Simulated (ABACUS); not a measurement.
Crystal: WN2.

```
W N
1.0
     1.44500    0.83427    5.46667
    -1.44500    0.83427    5.46667
     0.00000   -1.66854    5.46667
W N
1 2
Direct
  0.00000 0.00000 0.00000
  0.82300 0.82300 0.82300
  0.17700 0.17700 0.17700
```

| Property | Result |
| --- | --- |
| Program | ABACUS 3.10.1 |
| Task | single point |
| Functional | PBE |
| Potentials or basis | PseudoDojo NC SR 0.4.1 PBE standard |
| Cutoff | 1361 eV |
| Density cutoff | 5442 eV |
| Basis | DZP LCAO (the cutoffs set its grid) |
| k mesh | 11 × 11 × 11 |
| Occupations | fermi-dirac, width 0.05 eV |
| Spin | no spin polarisation |

On this cell: pressure -17.2 GPa; largest force 0.405 eV/Å; band gap on the k mesh none (metal or under the smearing width).

The same run follows on a disturbed copy (atoms moved at random, drawn with an rms of 0.05 Å):

```
CELL_PARAMETERS angstrom
1.44500 0.83427 5.46667
-1.44500 0.83427 5.46667
0.00000 -1.66854 5.46667
ATOMIC_POSITIONS crystal
W 0.99710 0.00174 0.99246
N 0.82420 0.82931 0.81419
N 0.16783 0.16825 0.19341
```

Problem. What changes?

Solution. The energy (extrapolated to zero smearing) moves by -5.1 meV/atom; pressure -17.3 GPa; largest force 0.758 eV/Å; band gap on the k mesh none (metal or under the smearing width).

Forces on the atoms (eV/Å):
```
W   -0.002  0.029 -0.331
N    0.014  0.363 -0.318
N   -0.011 -0.392  0.649
```

Stress tensor (GPa, compression positive):
```
-14.60  -0.32  -0.03
 -0.32 -21.74  -0.25
 -0.03  -0.25 -15.47
```

Caveats: the atomic orbitals were generated for these runs and aren't a published set; the basis of atomic orbitals isn't converged, which shifts pressures, moduli and gaps; so large a pressure means that the cell lies far from this level's equilibrium, or that cutoff or potentials fall short (some runs).

Of two timed runs behind this (PBE single point; inputs of 3 atoms), the shorter needed 24 s of wall time and the longer 40 s, on 4 MPI ranks of AMD EPYC 7B13 (Zen 3). Launch command: `OMP_NUM_THREADS=1 mpirun -np 4 abacus > log`. The hosts were shared, so the times are rough.
